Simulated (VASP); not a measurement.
# CaSe (F-43m) in VASP: a series of runs

Aim: see how the results for CaSe move with the level of theory and the settings. Levels: PBE, PBEsol. Tasks: band structure, evGW0 quasiparticle levels, G0W0 quasiparticle levels.

Everything below comes from runs of VASP 6.6.1. Logs are shortened: lines on timing, memory, paths and dates and some standing lists are left out, and cuts for length are marked.

## Step 1: The crystal as given

It takes space group F-43m (No. 216, cubic). The conventional cell has a = 6.600 Å, b = 6.600 Å, c = 6.600 Å, α = 90.00°, β = 90.00°, γ = 90.00°. Se (site symmetry -43m) is surrounded by 4 Ca at 2.86 Å. Ca (site symmetry -43m) has 4 Se at 2.86 Å as nearest neighbours.

The cell comes from a database or a generator and needn't be the stable form of this composition.

## Step 2: Band structure, PBE (atoms moved at random, drawn with an rms of 0.02 Å)

The input, run.py:

```python
from ase.calculators.vasp import Vasp
from ase.dft.bandgap import bandgap
from ase.io import read

atoms = read('CaSe.xyz')
calc = Vasp(
    directory='calc',
    xc='pbe',
    pp='PBE',
    setups='gw',
    prec='Accurate',
    encut=600,
    ediff=1e-06,
    ismear=-1,
    sigma=0.05,
    lreal=False,
    lasph=True,
    nelm=80,
    algo='Fast',
    isif=2,
    lwave=False,
    lcharg=True,
    kpts=[7, 7, 7],
    gamma=True,
)
atoms.calc = calc

print('energy (eV):', atoms.get_potential_energy())
print('free energy (eV):', atoms.get_potential_energy(force_consistent=True))
efermi = calc.get_fermi_level()
print('Fermi level (eV):', efermi)
path = atoms.cell.bandpath(npoints=40, eps=1e-4)
print('path:', path.path)
calc.set(kpts=path.kpts, reciprocal=True, icharg=11, isym=0, lcharg=False)
calc.calculate(atoms)
print('gap on the path (eV):', bandgap(calc, efermi=efermi)[0])
print('direct gap on the path (eV):', bandgap(calc, efermi=efermi, direct=True)[0])
```

The input, CaSe.xyz:

```xyz
2
Lattice="0.0000000000 3.3000000000 3.3000000000 3.3000000000 0.0000000000 3.3000000000 3.3000000000 3.3000000000 0.0000000000" Properties=species:S:1:pos:R:3 pbc="T T T"
Se     1.6466439000      1.6462050000      1.6469541000
Ca     0.0003894000      0.0130944000     -0.0022176000
```

Potentials or basis: VASP PAW PBE potentials, release 64 (Se_GW, Ca_sv_GW).

The run is started by

```console
> python run.py
```

Log:

```text
energy (eV): -13.90807428
free energy (eV): -13.90807428
Fermi level (eV): 1.73304928
path: GXWKGLUWLK,UX
gap on the path (eV): 3.1438
direct gap on the path (eV): 3.2211
```

OUTCAR:

```text
ENCUT = 600.000000
   EDIFF = 1.00e-06
   GGA = PE
   PREC = Accurate
   ICHARG = 11
   ISIF = 2
   ISMEAR = -1
   ISYM = 0
   NELM = 80
   LASPH = .TRUE.
   LREAL = .FALSE.

 ion  position               nearest neighbor table
   1  0.249  0.250  0.249-   2 2.85   2 2.85   2 2.87   2 2.87
   2  0.002  0.998  0.002-   1 2.85   1 2.85   1 2.87   1 2.87

IMPORTANT INFORMATION: All symmetrisations will be switched off!
NOSYMM: (Re-)initialisation of all symmetry stuff for point group C_1.

----------------------------------------------------------------------------------------

                                     Primitive cell

  volume of cell :      71.8740

  direct lattice vectors                    reciprocal lattice vectors
     0.000000000  3.300000000  3.300000000    -0.151515152  0.151515152  0.151515152
     3.300000000  0.000000000  3.300000000     0.151515152 -0.151515152  0.151515152
     3.300000000  3.300000000  0.000000000     0.151515152  0.151515152 -0.151515152

  length of vectors
     4.666904756  4.666904756  4.666904756     0.262431941  0.262431941  0.262431941

  position of ions in fractional coordinates (direct lattice)
     0.249472000  0.249605000  0.249378000
     0.001589000  0.997739000  0.002379000

  ion indices of the primitive-cell ions
   primitive index   ion index
                 1           1
                 2           2

----------------------------------------------------------------------------------------

 KPOINTS: KPOINTS created by Atomic Simulation Env

Read explicit list of k-points.

 Found     40 k-points:

 Following reciprocal coordinates:
            Coordinates               Weight
  0.000000  0.000000  0.000000      0.025000
  0.100000  0.000000  0.100000      0.025000
  0.200000  0.000000  0.200000      0.025000
  0.300000  0.000000  0.300000      0.025000
  0.400000  0.000000  0.400000      0.025000
  0.500000  0.000000  0.500000      0.025000
[... 16 lines left out ...]
  0.593750  0.312500  0.593750      0.025000
  0.625000  0.250000  0.625000      0.025000
 [... further k-points ...]
   k-points           NKPTS =     40   k-points in BZ     NKDIM =     40   number of bands    NBANDS=     12
   number of dos      NEDOS =    301   number of ions     NIONS =      2
   total plane-waves  NPLWV =  64000
   dimension x,y,z NGX =    40 NGY =   40 NGZ =   40
   dimension x,y,z NGXF=    80 NGYF=   80 NGZF=   80
   ions per type =               1   1
   NGX,Y,Z   is equivalent  to a cutoff of  14.25, 14.25, 14.25 a.u.
   NGXF,Y,Z  is equivalent  to a cutoff of  28.50, 28.50, 28.50 a.u.
 SYSTEM =  unknown system
   PREC   = accura    normal or accurate (medium, high low for compatibility)
   ISTART =      0    job   : 0-new  1-cont  2-samecut
   ICHARG =     11    charge: 1-file 2-atom 10-const
   ISPIN  =      1    spin polarized calculation?
   LNONCOLLINEAR =      F non collinear calculations
   LSORBIT =      F    spin-orbit coupling
   LASPH  =      T    aspherical Exc in radial PAW
   ENCUT  =  600.0 eV  44.10 Ry    6.64 a.u.   9.32  9.32  9.32*2*pi/ulx,y,z
   NELM   =     80;   NELMIN=  2; NELMDL=  0     # of ELM steps
   EDIFF  = 0.1E-05   stopping-criterion for ELM
   LREAL  =      F    real-space projection
   EDIFFG = 0.1E-04   stopping-criterion for IOM
   NSW    =      0    number of steps for IOM
   IBRION =     -1    ionic relax: 0-MD 1-quasi-New 2-CG
   NFREE  =      0    steps in history (QN), initial steepest desc. (CG)
   ISIF   =      2    stress and relaxation
   ISYM   =      0    0-nonsym 1-usesym 2-fastsym
   POTIM  = 0.5000    time-step for ionic-motion
   TEBEG  =    0.0;   TEEND  =   0.0 temperature during run
   PSTRESS=    0.0 pullay stress
   NELECT =      16.0000    total number of electrons
   NUPDOWN=      -1.0000    fix difference up-down
   EMIN   =  10.00;   EMAX   =-10.00  energy-range for DOS
   EFERMI =   0.00;   METHOD = LEGACY
   ISMEAR =    -1;   SIGMA  =   0.05  broadening in eV -4-tet -1-fermi 0-gaus
   EFERMI_NEDOS =   21; number of points for ismear=-14 and -15
   IALGO  =     68    algorithm
   IMIX   =      4    mixing-type and parameters
     AMIX     =   0.40;   BMIX     =  1.00
     AMIX_MAG =   1.60;   BMIX_MAG =  1.00
  volume/ion in A,a.u.               =      35.94       242.51
  Fermi-wavevector in a.u.,A,eV,Ry     =   0.992181  1.874950 13.393889  0.984423
  Thomas-Fermi vector in A             =   2.123975
   LORBIT       =      0    0 simple, 1 ext, 2 COOP (PROOUT), +10 PAW based schemes
   GGA     = PE    functional components
   LHFCALC =     F    Hartree Fock is set to
   AEXX    =    0.0000 exact exchange contribution
   IVDW    =     0    specifies the selected vdW correction
   LEPSILON=     F    determine dielectric tensor
   LRPA    =     F    only Hartree local field effects (RPA)
 non-spin polarized calculation
 RMM-DIIS sequential band-by-band and
  energy-cutoff  :      600.00
  volume of cell :       71.87
 maximum number of plane-waves:      2421
 NGX is ok and might be reduce to    40

 number of electron      16.0000000 magnetization

 Free energy of the ion-electron system (eV)
  ---------------------------------------------------
  ext. energy  EPLUGINS =         0.00000000
  ---------------------------------------------------
  free energy    TOTEN  =       -13.77710390 eV

  energy without entropy =      -13.77710390  energy(sigma->0) =      -13.77710390

 E-fermi :   1.7985     XC(G=0):  -7.5455

 val. band max:        0.5067370576   @ k =   0.2500   0.2500   0.5000
 cond. band min:       3.6505155955   @ k =   0.0000   0.0000   0.0000
 fundamental gap:      3.1437785379
 Fermi energy:         1.7984773604

 k-point     1 :       0.0000    0.0000    0.0000
  band No.  band energies     occupation
      1     -38.6433      2.00000
      2     -19.6539      2.00000
      3     -19.6529      2.00000
      4     -19.6518      2.00000
      5      -9.8009      2.00000
      6       0.4058      2.00000
      7       0.4178      2.00000
      8       0.4294      2.00000
      9       3.6505      0.00000
     10       5.8405      0.00000
     11       5.8409      0.00000
     12       7.8208      0.00000

 k-point     2 :       0.1000    0.0000    0.1000
  band No.  band energies     occupation
      1     -38.6431      2.00000
      2     -19.6571      2.00000
      3     -19.6550      2.00000
      4     -19.6530      2.00000
      5      -9.7704      2.00000
      6       0.2161      2.00000
      7       0.4078      2.00000
      8       0.4303      2.00000
      9       4.0566      0.00000
     10       5.6334      0.00000
     11       5.9000      0.00000
     12       7.7351      0.00000

 k-point     3 :       0.2000    0.0000    0.2000
  band No.  band energies     occupation
      1     -38.6426      2.00000
      2     -19.6679      2.00000
      3     -19.6581      2.00000
      4     -19.6560      2.00000
      5      -9.6902      2.00000
      6      -0.1642      2.00000
      7       0.4148      2.00000
      8       0.4358      2.00000
      9       4.8400      0.00000
     10       5.3411      0.00000
     11       6.0779      0.00000
     12       7.3708      0.00000
[... 286 lines left out ...]
 k-point    23 :       0.5938    0.3125    0.5938
  band No.  band energies     occupation
      1     -38.6413      2.00000
      2     -19.6902      2.00000
      3     -19.6690      2.00000
      4     -19.6623      2.00000
      5      -9.5002      2.00000
      6      -0.3945      2.00000
      7      -0.0071      2.00000
      8       0.4988      2.00000
      9       4.5512      0.00000
     10       5.6207      0.00000
     11       5.9178      0.00000
     12       7.0237      0.00000

 k-point    24 :       0.6250    0.2500    0.6250
  band No.  band energies     occupation
      1     -38.6412      2.00000
      2     -19.6914      2.00000
      3     -19.6695      2.00000
      4     -19.6637      2.00000
      5      -9.4852      2.00000
      6      -0.4351      2.00000
      7       0.0307      2.00000
      8       0.4917      2.00000
      9       4.3183      0.00000
     10       5.5498      0.00000
     11       6.0624      0.00000
     12       6.9618      0.00000

 [... further k-points ...]

------------------------ aborting loop because EDIFF is reached ----------------------------------------

  FORCE on cell =-STRESS in cart. coord.  units (eV):
  Direction    XX          YY          ZZ          XY          YZ          ZX
  --------------------------------------------------------------------------------------
  -------------------------------------------------------------------------------------
  Total        0.8788100     -0.3429388      0.6375310      0.6533673      0.4369947      0.5572607
  in kB       19.5899699     -7.6446101     14.2115050     14.5645204      9.7412553     12.4221612
  external PRESSURE =       8.7189549 kB  Pullay stress =       0.0000000 kB

 VOLUME and BASIS-vectors are now :
 -----------------------------------------------------------------------------
  energy-cutoff  :      600.00
  volume of cell :       71.87
      direct lattice vectors                 reciprocal lattice vectors
     0.000000000  3.300000000  3.300000000    -0.151515152  0.151515152  0.151515152
     3.300000000  0.000000000  3.300000000     0.151515152 -0.151515152  0.151515152
     3.300000000  3.300000000  0.000000000     0.151515152  0.151515152 -0.151515152

 POSITION                                       TOTAL-FORCE (eV/Angst)
 -----------------------------------------------------------------------------------
      1.64664      1.64620      1.64695         0.473654      0.659530      0.748057
      3.30039      0.01309      3.29778        -0.473654     -0.659530     -0.748057
 -----------------------------------------------------------------------------------
    total drift:                                0.024692      0.030539      0.039151

  FREE ENERGIE OF THE ION-ELECTRON SYSTEM (eV)
  ---------------------------------------------------
  free  energy   TOTEN  =       -13.7771039008 eV

  energy  without entropy=      -13.7771039008  energy(sigma->0) =      -13.77710390
```

INCAR:

```text
ENCUT = 600.000000
SIGMA = 0.050000
EDIFF = 1.00e-06
ALGO = Fast
GGA = PE
PREC = Accurate
ICHARG = 11
ISIF = 2
ISMEAR = -1
ISYM = 0
NELM = 80
LASPH = .TRUE.
LCHARG = .FALSE.
LWAVE = .FALSE.
LREAL = .FALSE.
```

It took 4.2 min on 1 thread of Intel Xeon Platinum 8488C (Sapphire Rapids), shared host; peak memory 0.25 GiB.

Results:

| Property | Result |
| --- | --- |
| Band gap along the path | 3.14 eV, indirect (least direct gap 3.22 eV) |

Levels at the corners of the path, in eV from the Fermi level:
```csv
point,band 4,band 5,band 6,band 7,band 8,band 9,band 10,band 11,band 12
Γ,-21.38,-11.53,-1.33,-1.32,-1.30,1.92,4.11,4.11,6.09
X,-21.40,-11.21,-2.44,-1.28,-1.26,2.31,3.72,4.81,4.83
W,-21.40,-11.21,-1.92,-1.91,-1.34,2.54,3.72,4.64,4.98
K,-21.40,-11.22,-2.17,-1.70,-1.25,2.60,3.82,4.29,5.24
Γ,-21.38,-11.53,-1.33,-1.32,-1.30,1.92,4.11,4.11,6.09
L,-21.39,-11.29,-2.43,-1.23,-1.23,3.79,4.22,4.24,4.62
U,-21.40,-11.22,-2.17,-1.70,-1.24,2.59,3.82,4.33,5.23
W,-21.40,-11.21,-1.92,-1.91,-1.34,2.54,3.72,4.61,5.00
L,-21.39,-11.29,-2.43,-1.23,-1.23,3.79,4.21,4.26,4.62
K,-21.40,-11.22,-2.17,-1.70,-1.25,2.60,3.82,4.29,5.22
U,-21.40,-11.22,-2.17,-1.70,-1.24,2.58,3.81,4.31,5.22
X,-21.40,-11.21,-2.44,-1.28,-1.26,2.31,3.72,4.81,4.83
```

Caveat: the log is that of the step along the path at fixed density, whose energy, stress, charges and moments have no meaning.

(Continued in part 2 of 2.)
